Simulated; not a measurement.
The system is BaZrO3.

```
Ba Zr O
1.0
     4.19134    0.00000    0.00000
     0.00000    4.19134    0.00000
     0.00000    0.00000    4.19134
Ba Zr O
1 1 3
Direct
  0.00000 0.00000 0.00000
  0.50000 0.50000 0.50000
  0.50000 0.50000 0.00000
  0.50000 0.00000 0.50000
  0.00000 0.50000 0.50000
```

Base run:

```yaml
Program: an electronic-structure code
Functional: LDA
Potentials_or_basis: all-electron LAPW, scalar-relativistic
Cutoff: 319 eV (chosen from the basis error)
Basis_error_allowed: 0.002 eV/atom
k_mesh: 6 × 6 × 6
Occupations: fermi-dirac, width 0.05 eV
Spin: no spin polarisation
```

Its results: band gap on the k mesh 3.13 eV, indirect (least direct gap 3.32 eV); pressure -5.1 GPa.

Task: After a change of settings the same cell gave: band gap on the k mesh 3.15 eV, indirect (least direct gap 3.35 eV); pressure -1.2 GPa. Which change was it?
A. functional from LDA to r2SCAN
B. functional from LDA to PBE
C. functional from LDA to PBEsol

Result: C.

PBEsol binds less tightly than LDA, so the same cell stands under more pressure.

Caveats: spin-orbit coupling is left out, which moves the levels of the heavy elements.

Wall times with 5 atoms in the input: PBEsol band structure, 47 s; PBE band structure, 47 s; LDA band structure, 49 s; r2SCAN band structure, 55 s. They ran on 4 threads of AMD EPYC (Zen 3). Each time covers all that its run computed. The hosts were shared with other jobs. The program was a development build.
